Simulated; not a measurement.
Stress against strain in Ge

```yaml
crystal:
  lattice:
    - [3.99759, 0.00000, 0.00000]
    - [-1.99879, 3.46201, 0.00000]
    - [0.00000, 0.00000, 6.59938]
  atoms:
    - { symbol: Ge, position: [0.66667, 0.33333, 0.06290] }
    - { symbol: Ge, position: [0.33333, 0.66667, 0.56290] }
    - { symbol: Ge, position: [0.66667, 0.33333, 0.43710] }
    - { symbol: Ge, position: [0.33333, 0.66667, 0.93710] }
```

Atoms are numbered in the order listed.

Conventional cell: a = 3.998 Å, b = 3.998 Å, c = 6.599 Å, α = 90.00°, β = 90.00°, γ = 120.00°. Ge (atom 1) is surrounded by 4 Ge at 2.45 to 2.47 Å.

Structure from Materials Project entry mp-1007760 (possibly hypothetical), not relaxed further.

Theory: DFT, PBE, all-electron LAPW, scalar-relativistic.

Sampling and basis: a Γ-centred 11×11×6 k mesh, Fermi–Dirac smearing of 0.05 eV, basis error target 1 meV/atom, no spin polarisation.

The strain is applied along the Cartesian axes of the cell as listed (the other components stay zero). Fractional coordinates are held (clamped ions).

σ is the change of stress from the unstrained cell, whose pressure is 2.91 GPa (positive in compression); in σ tension is positive, so slopes are stress–strain coefficients at that pressure. In a metal the k mesh adds noise.

Only quantities that a quadratic follows smoothly over the whole series are listed; rougher ones are left out.

| εzz | σzz (GPa) | σxx (GPa) |
| --- | --- | --- |
| -0.0300 | -6.71 | -0.40 |
| -0.0100 | -2.00 | -0.12 |
| 0.0000 | 0.00 | 0.00 |
| 0.0100 | 1.82 | 0.13 |
| 0.0200 | 3.48 | 0.27 |
| 0.0300 | 4.98 | 0.40 |

(1) Fit the series and read off the stiffness at zero strain.

(2) One run, at εzz = -0.0200, is withheld. Predict its row.

Answers

(1) Least-squares fits y = p0 + p1 x + p2 x² to the rows give σzz (GPa): p1 = 194, p2 = -970; σxx (GPa): p1 = 13.3, p2 = -3.6. So C33 = 194 GPa and C13 = 13 GPa, for these axes.

(2) The fits give -4.27, -0.26; the run gave -4.24, -0.26.

Time and hardware: 7 timed runs behind this (inputs of 4 atoms) needed 51 s to 3.5 min of wall time each (median 1.9 min), on one thread of Arm Neoverse V1 or Intel Xeon 6975P-C (Granite Rapids). Launch command: `dft run input.yaml --threads 1 --pin off --max-ram 4096MiB --backend cpu --events-out ev --progress --plain --runs-dir out`. The hosts were shared with other jobs. The program was a development build.
